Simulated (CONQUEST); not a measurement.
## SnS under changes of volume

One of the cells (24.192 Å³/atom); the others are scaled copies at fixed shape and fractional positions:

```xyz
8
Lattice="3.9870 0.0000 0.0000 0.0000 4.3340 0.0000 0.0000 0.0000 11.2000" Properties=species:S:1:pos:R:3 pbc="T T T"
Sn    2.9903    3.8148    9.8627
Sn    0.9968    1.6478    6.9373
Sn    2.9903    2.6862    4.2627
Sn    0.9968    0.5192    1.3373
S     2.9903    2.2567    1.6710
S     0.9968    0.0897    3.9290
S     2.9903    4.2443    7.2710
S     0.9968    2.0773    9.5290
```

```yaml
Program: CONQUEST 1.3
Functional: PBEsol
Potentials_or_basis: PseudoDojo NC PBEsol, DZP, grid of 40 × 48 × 108 points
k_mesh: 7 × 6 × 3
Occupations: fermi-dirac, width 0.05 eV
Spin: no spin polarisation
```

```csv
volume (Å³/atom),energy over the lowest point (meV/atom),pressure (GPa),gap on the mesh (eV),largest force (eV/Å)
22.740,20.99,4.6,0.70,0.696
23.224,9.59,3.0,0.78,0.534
23.708,2.76,1.6,0.86,0.374
24.192,0.00,0.3,0.93,0.243
24.675,?,?,?,?
25.159,5.70,-1.9,1.02,0.071
25.643,13.04,-2.9,1.04,0.159
```

Q: What does the run at 24.675 Å³/atom give?

A: Energy over the lowest point 1.21 meV/atom; pressure -1.0 GPa; gap on the mesh 0.99 eV; largest force 0.144 eV/Å.

Worked out: A Birch-Murnaghan fit of order 3 (a polynomial in V^(-2/3)) to the other rows has its minimum at 24.28 Å³/atom with B0 = V·E''(V) = 61 GPa and B' = 4.5 at fixed shape and positions, which overstates the stiffness. It gives 1.18 meV/atom at 24.675 Å³/atom, against the run's 1.21, and -dE/dV = -0.9 GPa, against -1.0. A parabola through the other rows of the gap, of slope 2.28 eV per unit of ln V there, gives 0.98 eV, against the run's 0.99.

Energies are extrapolated to zero smearing.

Caveats: spin-orbit coupling is left out, which moves the levels of the heavy elements; an odd mesh through Γ misses points on the zone boundary, where band edges often lie; the basis of atomic orbitals isn't converged, which shifts pressures, moduli and gaps.

Cost: 7 timed runs behind this (PBEsol equation of state) took 78 to 96 s of wall time each (median 86 s), on one thread of Intel Xeon Platinum 8375C (Ice Lake). Launch command: `Conquest`. The hosts were shared with other jobs, which can slow a run.
